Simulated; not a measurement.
## Debugging a calculation of InGaAs2

Someone meant to compute InGaAs2 with r2SCAN, plane waves and PAW and wrote this input.

```yaml
crystal:
  lattice:
    - [2.1144150349, 1.2207580896, 6.9005105933]
    - [-2.1144150349, 1.2207580896, 6.9005105933]
    - [0.0, -2.4415161791, 6.9005105933]
  atoms:
    - { symbol: In, position: [0.624858, 0.624858, 0.624858] }
    - { symbol: Ga, position: [0.124789, 0.124789, 0.124789] }
    - { symbol: As, position: [0.00475, 0.00475, 0.00475] }
    - { symbol: As, position: [0.495604, 0.495604, 0.495604] }
basis:
  ecutwfc: 500
kpoints:
  mp_grid: { grid: [12, 12, 12] }
hamiltonian:
  xc: r2scan
scf:
  occupations: { method: gaussian, width: 0.1 }
  n_extra_bands: 0
output:
  forces: true
  stress: true
  eigenvalues: true
```

Command:

```bash
dft run input.yaml --threads 1 --pin off --max-ram 2560MiB --backend cpu --events-out ev --progress --plain --runs-dir out
```

From the log:

```text
Error: inconsistent input (scf.n_extra_bands, scf.occupations.method): n_bands = 28 leaves no empty band above the 28 bands per channel that the deck's 56 electrons occupy, and the occupations search for the Fermi level (a smearing at a finite width, or tetrahedra): a level found among occupied bands alone can fill a metal as an insulator …
```

**Question.** What is wrong, and how is it cured?

**Answer.** The fault is no empty bands beside a smearing. A smearing spreads electrons over states above the Fermi level, and these must be among the bands solved. The cure is more bands.

Mended input, as a difference:

```diff
 scf:
-  n_extra_bands: 0
```

The mended run converges, with a pressure of -2.37 GPa, a largest force of 0.070 eV/Å.

Time of the mended run: 5.8 min on 1 thread of Intel(R) Xeon(R) Processor @ 2.50GHz (Skylake/Cascade Lake) (shared host), peak memory 1 GiB.

The bands only touch here, so at this level the crystal is a zero-gap semiconductor or semimetal, not an ordinary metal; spin–orbit coupling, left out, can open or move such a gap.